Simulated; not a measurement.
A crystal relaxed with r2SCAN in a PAW code has space group P2_1/c (No. 14) and a = 5.786 Å, b = 3.535 Å, c = 5.531 Å, β = 106.9°.

| atom | site | x | y | z |
| --- | --- | --- | --- | --- |
| Ag | 2a | 0.0000 | 0.5000 | 0.5000 |
| Ag | 2d | 0.5000 | 0.5000 | 0.0000 |
| Xx | 4e | 0.7072 | 0.1690 | 0.2797 |

The r2SCAN gap is indirect, 0.18 eV (E to k = (0.266, 0.161, -0.346)), below the direct gap of 0.46 eV at k = (1/3, 0, -1/6). HSE06 gives an indirect gap of 0.88 eV, from E to k = (0.266, 0.161, -0.346); the least direct gap is 1.09 eV at Γ–A (0.50 of the way from Γ). With PBE0 the valence top lies at E and the conduction bottom at k = (0.266, 0.161, -0.346), 1.54 eV higher; the smallest vertical gap, at Γ–A (0.50 of the way from Γ), is 1.74 eV. Meshes: r2SCAN 6×8×6, HSE06 4×4×4, PBE0 4×4×4.

Task: Which element is Xx?
A. S
B. Se
C. Te
D. O

Result: D. Xx is O: AgO (P2_1/c) from a database structure. Ag is surrounded by 2 O at 2.13 Å; Ag is surrounded by 4 O at 2.03 Å; O is surrounded by 3 Ag at 2.03–2.13 Å.

No spin polarisation and no zero-point or thermal motion.

The runs are scalar-relativistic, without spin-orbit coupling.

Where an edge lies off the special points, it is a point of the mesh or the k point where a search put PBE's edge or least direct gap, reused for the other functionals, whose own edges may lie a little apart.

Coordinates of k points refer to the reciprocal vectors of the primitive cell of the runs.

The meshes of the hybrids are coarse, so their gaps aren't converged to the digits shown.

Cost: 7 timed runs behind this (inputs of 8 atoms) took 13 s to 2.9 min of wall time each (median 56 s), on 2 threads of AMD EPYC 7R13 (Zen 3), plus one NVIDIA H100 GPU for 2 of the runs. Among them: PBE band structure, 16 s on 2 threads; PBE0 single point, 56 s on one NVIDIA H100 GPU, with 2 threads; PBE relaxation, 57 s on 2 threads; HSE06 single point, 2.9 min on one NVIDIA H100 GPU, with 2 threads. This isn't a like-for-like benchmark. The hosts were shared with other jobs. The program was a development build.
